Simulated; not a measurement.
**Sensitivity of the gradients in Li2TiS2O to the input**

Cell: a Materials Project structure (computed, not necessarily an observed phase), taken as it stands.

Space group P2_1/c (No. 14); a = 6.4680, b = 12.6279, c = 5.5501 Å, β = 114.25°.

| site | Wyckoff | site symmetry | x | y | z |
| --- | --- | --- | --- | --- | --- |
| Li1 | 4e | 1 | 0.7916 | 0.5576 | 0.1579 |
| Li2 | 4e | 1 | 0.5972 | 0.1376 | 0.0501 |
| Ti | 4e | 1 | 0.9814 | 0.3194 | 0.1498 |
| S13 | 4e | 1 | 0.7908 | 0.9506 | 0.1255 |
| S14 | 4e | 1 | 0.6192 | 0.3579 | 0.0539 |
| O | 4e | 1 | 0.9699 | 0.6939 | 0.1586 |

One atom of each set is listed.

Reference run. All values are calculated (DFT, PBE, plane waves and PAW, scalar-relativistic, 420 eV cutoff, Γ-centred 4×2×4 k-points, Fermi–Dirac smearing 0.02 eV), not measured.

Question: The input is changed as follows: `kpoints.mp_grid.grid`: [4, 2, 4] → [2, 1, 2]; `scf.convergence.dr2_threshold`: not typed → 0.0001. What happens to V_zz (10²¹ V/m²) and η?

Answer: 

```
site  V_zz reference  η reference  V_zz changed  η changed
 Li1          -0.080         0.30        -0.081       0.28
 Li2           0.030         0.64         0.029       0.88
  Ti           -2.46         0.23         -2.48       0.22
 S13            0.86         0.87          0.86       0.90
 S14           -0.96         0.66         -0.90       0.68
   O           -0.73         0.96         -0.77       0.88
```

The largest change of V_zz is on S14, from -0.96 to -0.90. In per cent, |V_zz| changes by +1 on Ti, -6 to +1 on S, +7 on O (all sites that start above 0.5). SCF iterations: 8 and 6. New warnings: force scf threshold loose, stress scf threshold loose. In the changed run the k-mesh is coarser than the standard one and the SCF threshold is loose, so its values aren't converged ones.

On the reference run: With these PAW files V_zz is typically within 2 to 3 % of all-electron values, but misses above 10 % occur on Li.

Cost: of two timed runs behind this (inputs of 24 atoms), the shorter took 8.9 s of wall time and the longer 40 s, on one thread of Intel Xeon 6975P-C (Granite Rapids). Launch command: `dft run input.yaml --threads 1 --pin off --max-ram 2560MiB --backend cpu --events-out ev --progress --plain --runs-dir out`. The hosts were shared with other jobs. The program was a development build.
